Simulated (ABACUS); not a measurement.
Crystal: Fe.

```
Fe
1.0
    -1.44300    1.44300    1.44300
     1.44300   -1.44300    1.44300
     1.44300    1.44300   -1.44300
Fe
1
Direct
  0.00000 0.00000 0.00000
```

Base run:

| Quantity | Value |
| --- | --- |
| Program | ABACUS 3.10.1 |
| Functional | WC |
| Potentials or basis | GBRV ultrasoft 1.5 PBEsol |
| Cutoff | 544 eV |
| Density cutoff | 4354 eV |
| Basis | plane waves |
| k mesh | 10 × 10 × 10 |
| Occupations | fermi-dirac, width 0.05 eV |
| Spin | collinear spin, ferromagnetic start |
| Starting moments | [3.0] μB |

Its results: band gap on the k mesh none (metal or under the smearing width); pressure -38.1 GPa; net moment 2.28 μB per cell.

Q: The run is repeated on the same cell with these changes: functional from WC to HLE16; potentials or basis from GBRV ultrasoft 1.5 PBEsol to PseudoDojo NC SR 0.5 PBE standard; cutoff from 544 eV to 1225 eV; density cutoff from 4354 eV to 4898 eV. What comes out?

A: Band gap on the k mesh none (metal or under the smearing width); pressure -20.1 GPa; net moment 2.70 μB per cell.

Caveats: the potentials were made for another functional, which shifts forces and pressure; the pressure on the cell as given is tens of GPa (some runs); the potentials were made for a functional far from this one (some runs); so large a pressure means that the cell lies far from this level's equilibrium, or that cutoff or potentials fall short (some runs).

Wall times: WC band structure, 4.2 s on 4 MPI ranks of Intel Xeon Platinum 8488C (Sapphire Rapids); HLE16 band structure, 13 s on 4 MPI ranks of Intel Xeon 6975P-C (Granite Rapids). Each time covers all that its run computed. The hosts were shared, so the times are rough.
